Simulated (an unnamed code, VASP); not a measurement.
**TaS in VASP and in the unnamed code**

The input INCAR:

```
SYSTEM = TaS
PREC     = Accurate       ! precision mode
ENCUT    = 600            ! plane-wave cutoff, eV
EDIFF    = 1E-6           ! SCF threshold, eV
ISMEAR   = -1             ! smearing method
SIGMA    = 0.05           ! smearing width, eV
LREAL    = .False.        ! projectors in reciprocal space
LASPH    = .True.         ! aspherical terms in the spheres
NELM     = 60             ! most SCF steps
ALGO     = Normal         ! electronic algorithm
ISIF     = 3              ! what is computed and relaxed
LWAVE    = .False.        ! write WAVECAR
LCHARG   = .False.        ! write CHGCAR
GGA      = PS             ! functional
IBRION   = 2              ! ionic algorithm
NSW      = 60             ! ionic steps
EDIFFG   = -0.01          ! ionic threshold
```

KPOINTS

```
Automatic mesh
0
Gamma
  9 9 8
  0 0 0
```

The input POSCAR:

```
TaS
1.0
    3.2808899246      0.0000000000      0.0000000000
   -1.6404449623      2.8413340218      0.0000000000
    0.0000000000      0.0000000000      3.3327070000
Ta S
1 1
Direct
    0.6666666667      0.3333333333      0.0000000000
    0.0000000000      0.0000000000      0.5000000000
```

File input.yaml:

```yaml
crystal:
  lattice:
    - [3.2808899246, 0.0, 0.0]
    - [-1.6404449623, 2.8413340218, 0.0]
    - [0.0, 0.0, 3.332707]
  atoms:
    - { symbol: Ta, position: [0.6666666667, 0.3333333333, 0.0] }
    - { symbol: S, position: [0.0, 0.0, 0.5] }
hamiltonian:
  xc: pbesol
  pseudopotentials: { kind: paw }
kpoints:
  mp_grid: { grid: [9, 9, 8] }
scf:
  occupations: { method: fermi_dirac, width: 0.05 }
output:
  forces: true
  stress: true
  eigenvalues: true
  write_density: true
  write_potential: true
  elf: true
  volumetric_format: npy
relax:
  f_tol: 0.01
  max_steps: 40
  cell: { stress_tol: 0.05 }
```

The cell comes from a database or a generator and needn't be the stable form of this composition.

Alike in both runs: task relaxation of cell and atoms; functional PBEsol; k mesh 9 × 9 × 8; occupations fermi-dirac, width 0.05 eV; no spin polarisation.

|  | VASP | unnamed code |
| --- | --- | --- |
| version | VASP 6.6.1 | unnamed code |
| potentials or method | VASP PAW PBE potentials, release 64 (Ta_pv, S) | unnamed-code PAW |
| plane-wave cutoff (eV) | 600 | 420 |
| valence electrons in the cell | 17 | 19 |

|  | VASP | unnamed code | unnamed code less VASP |
| --- | --- | --- | --- |
| gap on the k mesh at the Fermi level, each at its own relaxed structure (eV) | none | none | - |
| relaxed volume (Å³/atom) | 15.04 | 15.00 | -0.035 |
| relaxed cell length with the largest relative difference (Å) | 3.305 | 3.300 | -0.0047 |
| energy change over the relaxation (meV/atom) | -10 | -12 | -1.6 |

A gap of «none» marks a metal or a gap that the smearing closes. The two sets of potentials don't hold the same shells in valence.

Caveats: the PAW data sets were made with another functional, which shifts forces and pressure a little (VASP); the plane-wave basis is chosen anew once the cell has moved, so the energies of steps on either side of that aren't comparable (unnamed code); the PAW data sets come from PBE, with cores solved anew for the run's functional, which leaves a small shift of forces and pressure (unnamed code). The runs have no spin-orbit coupling, so splittings on Ta are missing.

How long it took:

|  | VASP | unnamed code |
| --- | --- | --- |
| wall time | not given | 12 s |
| run on | 1 core | 2 threads |
| processor | Intel Xeon 6975P-C (Granite Rapids) | Arm Neoverse V1 |
| launch command | `mpirun -np 1 vasp_std > vasp.out` | `dft run input.yaml --threads 2 --pin off --max-ram 5632MiB --backend cpu --events-out ev --progress --plain --runs-dir out` |

Each run was timed once on a shared host, so it is rough. The unnamed code's time covers its whole relaxation, of 6 steps. The unnamed code was a development build. These times show the scale of the cost.
